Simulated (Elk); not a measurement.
**Core holes on Bi in LaBi**

```xyz
2
Lattice="0.0000 3.2825 3.2825 3.2825 0.0000 3.2825 3.2825 3.2825 0.0000" Properties=species:S:1:pos:R:3 pbc="T T T"
La    0.0000    0.0000    0.0000
Bi    3.2825    3.2825    3.2825
```

The cell is entry 9008657 of the Crystallography Open Database, unrelaxed; the entry departs somewhat from later or room-temperature determinations.

Computed with Elk 11.2.3 (with local patches); functional PBE, scalar-relativistic. Settings: a Γ-centred 7×7×7 k mesh, Fermi–Dirac smearing of 0.082 eV, R·Kmax = 7, lmax = 8, sphere radii La 2.94, Bi 2.94 bohr, no spin polarisation. Methods: all-electron APW+lo with Dirac cores.

Spin–orbit coupling is left out of the bands (the Dirac cores keep it), which matters for the heavy atoms. Elk's basis wasn't converged run by run.

Part or all of an electron is taken from a core state of atom 2 (Bi) and put into the lowest empty bands, so the cell stays neutral. The hole repeats at 4.6 Å and is shared by both spins, which makes its energy higher than that of a spin-polarised hole, most of all for deep s shells.

| hole | ground-state level below the Fermi level (eV) | ΔE per electron (eV) | level below the new Fermi level (eV) | valence charge drawn into the sphere (e) |
| --- | --- | --- | --- | --- |
| 0.50 in 4d5/2 | 413.83 | 419.44 | 424.93 | ? |
| 1.00 in 4d5/2 | 413.83 | 424.88 | 435.80 | ? |

Q: What belongs in the row "1.00 in 4d5/2", column "valence charge drawn into the sphere (e)"?

A: 0.834.

Q: What belongs in the row "0.50 in 4d5/2", column "valence charge drawn into the sphere (e)"?

A: 0.421.

Q: Which two entries should agree by Slater's transition-state argument, and do they?

A: The level at half a hole and the energy of the whole hole: 424.93 against 424.88 eV, a difference of 0.04 eV. The whole hole costs 11.1 eV more than the depth of the ground-state level.

The f density of states in the atom's sphere (states/eV, from each run's Fermi level), which dipole absorption from the hole's shell reaches:

```json
{"E (eV)": "-1.0", "ground state": "0.005", "whole hole": "0.001"}
{"E (eV)": "-0.5", "ground state": "0.001", "whole hole": "0.004"}
{"E (eV)": "0.0", "ground state": "0.000", "whole hole": "0.010"}
{"E (eV)": "0.5", "ground state": "0.001", "whole hole": "0.017"}
{"E (eV)": "1.0", "ground state": "0.006", "whole hole": "0.043"}
{"E (eV)": "1.5", "ground state": "0.016", "whole hole": "0.039"}
{"E (eV)": "2.0", "ground state": "0.035", "whole hole": "0.044"}
{"E (eV)": "2.5", "ground state": "0.026", "whole hole": "0.026"}
{"E (eV)": "3.0", "ground state": "0.039", "whole hole": "0.021"}
{"E (eV)": "3.5", "ground state": "0.030", "whole hole": "0.014"}
{"E (eV)": "4.0", "ground state": "0.014", "whole hole": "0.010"}
{"E (eV)": "4.5", "ground state": "0.018", "whole hole": "0.008"}
{"E (eV)": "5.0", "ground state": "0.014", "whole hole": "0.021"}
{"E (eV)": "5.5", "ground state": "0.010", "whole hole": "0.015"}
{"E (eV)": "6.0", "ground state": "0.006", "whole hole": "0.009"}
{"E (eV)": "6.5", "ground state": "0.015", "whole hole": "0.035"}
{"E (eV)": "7.0", "ground state": "0.023", "whole hole": "0.033"}
{"E (eV)": "7.5", "ground state": "0.011", "whole hole": "0.035"}
{"E (eV)": "8.0", "ground state": "0.023", "whole hole": "0.040"}
{"E (eV)": "8.5", "ground state": "0.032", "whole hole": "0.034"}
{"E (eV)": "9.0", "ground state": "0.032", "whole hole": "0.031"}
{"E (eV)": "9.5", "ground state": "0.025", "whole hole": "0.040"}
```

Run times: 3 timed runs behind this (inputs of 2 atoms) took 15 s of wall time each, on one thread of Intel Xeon 6975P-C (Granite Rapids). Launch command: `OMP_NUM_THREADS=1 elk`. The hosts were shared with other jobs, which can slow a run.
